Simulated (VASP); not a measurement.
LaP:

```
CELL_PARAMETERS angstrom
0.00000 3.01250 3.01250
3.01250 0.00000 3.01250
3.01250 3.01250 0.00000
ATOMIC_POSITIONS crystal
La 0.00000 0.00000 0.00000
P 0.50000 0.50000 0.50000
```

* Program: VASP 6.6.1
* Task: relaxation of cell and atoms
* Functional: RPBE
* Dispersion: D3(BJ)
* Potentials or basis: VASP PAW PBE potentials, release 64 (La, P)
* Cutoff: 600 eV
* k mesh: 8 × 8 × 8
* Occupations: fermi-dirac, width 0.05 eV
* Spin: no spin polarisation

At the start: pressure -17.8 GPa; volume 27.34 Å³/atom.

Question: Where does the relaxation end?

Answer: Over 6 steps the energy falls by 379.0 meV/atom and the volume is 21.69 Å³/atom (-20.7 %); space group Fm-3m (No. 225, to 0.05 Å).

The path:
| step | energy change (eV) | largest force (eV/Å) | pressure (GPa) | volume (Å³) |
| --- | --- | --- | --- | --- |
| 1 | 0.0000 | 0.0000 | -17.76 | 54.68 |
| 2 | 0.2503 | 0.0000 | 39.76 | 34.03 |
| 3 | -0.7411 | 0.0000 | -0.98 | 43.92 |
| 4 | -0.7576 | 0.0000 | -0.57 | 43.59 |
| 5 | -0.7575 | 0.0000 | 0.60 | 43.15 |
| 6 | -0.7579 | 0.0000 | 0.00 | 43.37 |

Final structure:
```yaml
crystal:
  lattice:
    - [0.00000, 2.78869, 2.78869]
    - [2.78869, 0.00000, 2.78869]
    - [2.78869, 2.78869, 0.00000]
  atoms:
    - { symbol: La, position: [0.00000, 0.00000, 0.00000] }
    - { symbol: P, position: [0.50000, 0.50000, 0.50000] }
```

Caveat: the volume moved by over 15 % at a fixed basis, so the end points are rough; the PAW data sets were made with another functional, which shifts forces and pressure a little; the volume moved by -21 % from the deposited cell, more than functionals usually miss; pairwise dispersion overbinds metals, which lowers pressure and volume.

Cost: the RPBE+D3(BJ) cell relaxation behind this (2 atoms in its input) took 4.6 min of wall time on one MPI rank of Intel Xeon 6975P-C (Granite Rapids). The command was `mpirun -np 1 vasp_std > vasp.out`. The host was shared, so the time is rough.
